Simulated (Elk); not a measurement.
# A series in volume per atom on YN

All-electron APW+lo DFT of a crystal at fixed atoms; Kohn-Sham levels at symmetry points; band -1 is the highest filled and +1 the lowest empty one at that point, spin up along a +z start moment, with the sphere and l that carry most of the state. The results are calculated, by Elk 11.2.3 patched.

Cell of the first row (space group Fm-3m, No. 225):
```
cell vectors (Å)
   0.0000     2.3887     2.3887
   2.3887     0.0000     2.3887
   2.3887     2.3887     0.0000
atoms (fractions of the cell vectors)
Y   0.00000  0.00000  0.00000
N   0.50000  0.50000  0.50000
```

Settings of every row: method all-electron APW+lo; functional PBE; relativity scalar; k mesh 10x10x10; filling fermi-dirac; smearing width 0.0272 eV; radius times cutoff 8; density cutoff 16 1/bohr; wave l max 10; potential l max 7; inner l max 3; radial mesh scale 2; empty states per atom 8; radial step 4; loop limit 120; point nuclei yes; added local orbitals none.

Atom:
```csv
element,start moment (sign of the seed field),sphere radius (Å)
Y,0,1.3229
N,0,0.9155
```

Limits: small gap, it may come from the mesh; semilocal functionals tend to give too small a gap.

```csv
row,volume per atom (Å³),smallest direct gap on path (eV),band gap (eV)
1,13.63,0.385,0.058
2,13.92,0.448,0.1
3,14.21,?,?
4,14.355,0.535,0.157
5,14.5,0.561,0.175
6,14.645,0.586,0.192
7,14.79,0.61,0.208
8,15.08,0.655,0.24
9,15.37,0.697,0.271
```

Question: what smallest direct gap on path and band gap should row 3 give?

Worked fit of smallest direct gap on path. Take t = volume per atom − 15, in Å³. The shown rows have t = -1.37, -1.08, -0.645, -0.5, -0.355, -0.21, 0.08, 0.37. Least squares give smallest direct gap on path = 0.6436 + 0.15257 × t − 0.02635 × t² eV; a straight line predicts inner rows, each left out in turn, worse (root mean square 0.0067 against 0.00061 eV). The rows lie off it by 0.000, 0.000, 0.001, 0.000, 0.000, 0.000, -0.001, 0.001. The withheld row has t = -0.79, so the fit gives 0.6436 + 0.15257 × (-0.79) − 0.02635 × (-0.79)² = 0.507 eV.

The calculation gave 0.507 eV. The fit meets it to the printed digit.

Worked fit of band gap. Take t = volume per atom − 15, in Å³. The shown rows have t = -1.37, -1.08, -0.645, -0.5, -0.355, -0.21, 0.08, 0.37. Least squares give band gap = 0.2321 + 0.10833 × t − 0.01343 × t² eV; a straight line predicts inner rows, each left out in turn, worse (root mean square 0.0035 against 0.0007 eV). The rows lie off it by 0.000, 0.001, 0.000, 0.000, 0.000, -0.001, -0.001, 0.001. The withheld row has t = -0.79, so the fit gives 0.2321 + 0.10833 × (-0.79) − 0.01343 × (-0.79)² = 0.138 eV.

The calculation gave 0.139 eV. The fit lies 0.001 eV (0.47 % of the column's range) below it, one unit of the last digit.

Cost: 9 timed runs behind this (inputs of 2 atoms) took 22 to 28 s of wall time each (median 23 s), on one thread of Arm Neoverse V2 or Intel Xeon 6975P-C (Granite Rapids). Launch command: `OMP_NUM_THREADS=1 elk`. The hosts were shared, so the times are rough.
